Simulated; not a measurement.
# ScCu: the effect of target pressure

Crystal: ScCu.

```
CELL_PARAMETERS angstrom
3.25600 0.00000 0.00000
0.00000 3.25600 0.00000
0.00000 0.00000 3.25600
ATOMIC_POSITIONS crystal
Cu 0.00000 0.00000 0.00000
Sc 0.50000 0.50000 0.50000
```

Alike in all runs:

- Program: an electronic-structure code
- Task: relaxation of cell and atoms
- Functional: PBEsol
- Potentials or basis: built-in PAW
- Cutoff: 420 eV (not typed: the program's choice for these potentials)
- k mesh: 8 × 8 × 8
- Occupations: fermi-dirac, width 0.05 eV
- Spin: no spin polarisation

Each run relaxes the cell or the atoms first.

```tsv
target pressure	relaxed volume (Å³/atom)
0 GPa	16.52
2 GPa	?
5 GPa	15.77
10 GPa	15.17
20 GPa	14.22
30 GPa	13.50
```

What does the run with target pressure 2 GPa give?

Relaxed volume 16.20 Å³/atom.

Worked out: In Murnaghan's law V^(-B') rises as a straight line in P. The other rows fit best with B' = 3.8, V0 = 16.52 Å³/atom and B0 = 99 GPa, which gives 16.20 Å³/atom at 2 GPa, against the run's 16.20.

Caveats: the plane-wave basis is chosen anew once the cell has moved, so the energies of steps on either side of that aren't comparable; the PAW data sets come from PBE, with cores solved anew for the run's functional, which leaves a small shift of forces and pressure; the volume moved by over 15 % (some runs).

Cost: 6 timed runs behind this (PBEsol cell relaxation; inputs of 2 atoms) took 3.9 to 4.7 s of wall time each (median 4.2 s), on 2 threads of Arm Neoverse V2. Launch command: `dft run input.yaml --threads 2 --pin off --max-ram 5632MiB --backend cpu --events-out ev --progress --plain --runs-dir out`. The hosts were shared, and the program was a development build.
